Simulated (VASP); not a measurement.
Input of a VASP 6.6.1 run:

File INCAR:

```
SYSTEM = ZrSe3
PREC = Accurate
ENCUT = 600
EDIFF = 1E-7
ISMEAR = 0
SIGMA = 0.03
LREAL = .False.
LASPH = .True.
NELM = 80
ALGO = Normal
ISIF = 3
LWAVE = .False.
LCHARG = .False.
GGA = PE
IVDW = 12
IBRION = 2
NSW = 90
EDIFFG = -0.005
KPAR = 4
```

KPOINTS

```
regular mesh
0
Gamma
  6 8 4
  0 0 0
```

Contents of POSCAR:

```
ZrSe3                                   
1.0
    5.3509403752      0.0000000000      0.0135778430
    0.0000000000      3.7206324484      0.0000000000
   -1.1921625238      0.0000000000      9.2529283325
  Zr              Se            
     2     6
Direct
     0.2850916977222266    0.2500000000000000    0.6612087152663249
     0.7149083022777737    0.7500000000000000    0.3387912847336751
     0.7630983973075087    0.2500000000000000    0.5562670483912788
     0.2369016026924911    0.7500000000000000    0.4437329516087212
     0.4472298627783008    0.2500000000000000    0.1702676497859079
     0.5527701372216993    0.7500000000000000    0.8297323502140923
     0.8933742525728293    0.2500000000000000    0.1598986939269497
     0.1066257474271708    0.7500000000000000    0.8401013060730504
```

Potentials or basis: VASP PAW PBE potentials, release 64 (Zr_sv, Se).

Command:

```bash
$ cat potpaw_PBE.64/Zr_sv/POTCAR potpaw_PBE.64/Se/POTCAR > POTCAR
$ mpirun -np 4 vasp_std > vasp.out
```

Predict the relaxed cell.

a = 5.350 Å, b = 3.720 Å, c = 9.329 Å, α = 90.00°, β = 97.20°, γ = 90.00°.

Estimate the dispersion energy per atom.

-0.417 eV.

Final structure:
```
Zr Se
1.0
     5.34999    0.00000    0.01348
     0.00000    3.72042    0.00000
    -1.19212    0.00000    9.25291
Zr Se
2 6
Direct
  0.28509 0.25000 0.66120
  0.71491 0.75000 0.33880
  0.76307 0.25000 0.55629
  0.23693 0.75000 0.44371
  0.44724 0.25000 0.17029
  0.55276 0.75000 0.82971
  0.89338 0.25000 0.15991
  0.10662 0.75000 0.84009
```

Run time: the PBE+D3(BJ) cell relaxation behind this (8 atoms in its input) took 4.1 min of wall time on 4 MPI ranks of AMD EPYC 7R43 (Zen 3). The host was shared, so the time is rough.
